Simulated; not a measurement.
The cell is a 10-atom cell of Cs₂InAgCl₆ from a published structure; cell and atoms were relaxed with r2SCAN. The symmetry is Fm-3m (No. 225, cubic); conventional cell a = 10.518 Å, 29.09 Å³ an atom. Cs has 12 Cl at 3.72 Å; In has 6 Cl at 2.54 Å; Ag has 6 Cl at 2.72 Å; Cl has 1 In at 2.54 Å and 1 Ag at 2.72 Å and 4 Cs at 3.72 Å.

```
Cs In Ag Cl
1.0
     0.00000    5.25888    5.25888
     5.25888    0.00000    5.25888
     5.25888    5.25888    0.00000
Cs In Ag Cl
2 1 1 6
Direct
  0.25000 0.25000 0.25000
  0.75000 0.75000 0.75000
  0.00000 0.00000 0.00000
  0.50000 0.50000 0.50000
  0.75866 0.24134 0.24134
  0.24134 0.75866 0.24134
  0.24134 0.75866 0.75866
  0.75866 0.24134 0.75866
  0.24134 0.24134 0.75866
  0.75866 0.75866 0.24134
```

4 runs of a plane-wave code on this cell differ in the functional (and in the settings that go with it). Levels are in eV from each run's valence top; v1 is the last filled band, c1 the first empty one.

Run A, mean stress +0.5 GPa (compression positive):
```
point     v2     v1    c1    c2
    Γ   0.00   0.00  2.42  6.53
    X  -1.00   0.00  4.83  7.31
    U  -1.11  -0.29  4.84  6.29
    L  -0.61  -0.61  4.17  5.42
    W  -0.87  -0.47  4.92  6.34
```

Run B, mean stress 0.0 GPa (compression positive):
```
point     v2     v1    c1    c2
    Γ   0.00   0.00  1.61  5.83
    X  -1.00   0.00  3.93  6.25
    U  -1.01  -0.25  3.94  5.33
    L  -0.53  -0.53  3.30  4.52
    W  -0.83  -0.40  4.02  5.37
```

Run C, mean stress +0.4 GPa (compression positive):
```
point     v2     v1    c1    c2
    Γ   0.00   0.00  3.12  7.25
    X  -1.02   0.00  5.57  8.07
    U  -1.12  -0.29  5.58  7.03
    L  -0.62  -0.62  4.89  6.15
    W  -0.88  -0.48  5.66  7.08
```

Run D, mean stress +1.3 GPa (compression positive):
```
point     v2     v1    c1    c2
    Γ   0.00   0.00  1.05  5.23
    X  -0.95   0.00  3.47  5.62
    U  -0.98  -0.26  3.48  4.71
    L  -0.53  -0.53  2.80  3.90
    W  -0.85  -0.42  3.55  4.75
```

Task: Match the runs to PBE, r2SCAN, HSE06, PBE0.

Result: A is HSE06, B is r2SCAN, C is PBE0, D is PBE. In order of the gap: PBE 1.05, r2SCAN 1.61, HSE06 2.42, PBE0 3.12 eV. The stress vanishes for r2SCAN, which relaxed the cell.

Spin-unpolarised calculation; the starting structure is a published one, and the numbers are computed.

Spin-orbit coupling is left out, which matters wherever the heavy atoms make up the band edges.

The program warns that its thresholds are loose for a hybrid's stress.

Wall times with 10 atoms in the input: r2SCAN single point, 15 s on 2 threads; PBE band structure, 16 s on 2 threads; PBE relaxation, 20 s on 2 threads; r2SCAN relaxation, 48 s on 2 threads; HSE06 single point, 1.8 min on one NVIDIA H100 GPU, with 2 threads; PBE0 single point, 1.9 min on one NVIDIA H100 GPU, with 2 threads. They ran on 2 threads of AMD EPYC 7R13 (Zen 3), plus one NVIDIA H100 GPU for 2 of the runs. The times give a sense of scale, and aren't a controlled comparison. The hosts were shared, so the times are rough. The program was a development build.
